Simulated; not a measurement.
## K2TeCl6: reading a single point

```yaml
crystal:
  lattice:
    - [0.00000, 7.18519, 0.00000]
    - [7.18519, 0.00000, 0.00000]
    - [3.59259, 3.59259, -5.08074]
  atoms:
    - { symbol: Te, position: [0.00000, 0.00000, 0.00000] }
    - { symbol: K, position: [0.25000, 0.75000, 0.50000] }
    - { symbol: K, position: [0.75000, 0.25000, 0.50000] }
    - { symbol: Cl, position: [0.25000, 0.25000, 0.50000] }
    - { symbol: Cl, position: [0.75000, 0.75000, 0.50000] }
    - { symbol: Cl, position: [0.25100, 0.25100, 0.00000] }
    - { symbol: Cl, position: [0.25100, 0.74900, 0.00000] }
    - { symbol: Cl, position: [0.74900, 0.74900, 0.00000] }
    - { symbol: Cl, position: [0.74900, 0.25100, 0.00000] }
```

Level: PBE, no spin polarisation; 420 eV; 6×6×6 Γ-centred mesh; fermi-dirac occupations (width 0.1 eV); the program, fixed geometry.

Task: Which orbitals make up the band edges?

Result: Within 0.7 eV of the edges, the states project mainly on Cl p (82 %) and Te s (17 %) below the gap and on Te p (54 %) and Cl p (39 %) above it.

Task: What does the stress say?

Result: The pressure is 1.1 GPa (compression positive), so with the atoms held at these fractions the cell would first expand.

Task: What do density and ELF say about some of the short contacts?

Result: Te–Cl at 2.54 Å: least valence density 0.48 e/Å³ and ELF 0.48 there. K–Cl at 3.59 Å: least valence density 0.03 e/Å³ and ELF 0.01 there, so no covalent bond. Both are smooth PAW fields, read partly inside the augmentation spheres.

Task: Where is the largest force?

Result: The largest is on Cl5 (and as large on other atoms): 0.10 eV/Å, components (0.00, 0.00, -0.10). It makes 180° with the line to a nearest neighbour, Te1 at 2.54 Å, pointing away from it.

Task: What is the band gap?

Result: The gap is 2.46 eV, indirect (the least direct gap found is 2.72 eV).

Origin: a database entry at a rescaled volume. Caveats: no spin-orbit coupling, which can shift this gap by tenths of an eV.

Timing: the run behind this (9 atoms in its input) took 93 s of wall time on one thread of Intel Xeon Platinum 8375C (Ice Lake), with a peak memory of 0.86 GiB. Command: `dft run input.yaml --threads 1 --pin off --max-ram 2560MiB --backend cpu --events-out ev --progress --plain --runs-dir out`. The host was shared, so the time is rough. The program was a development build.
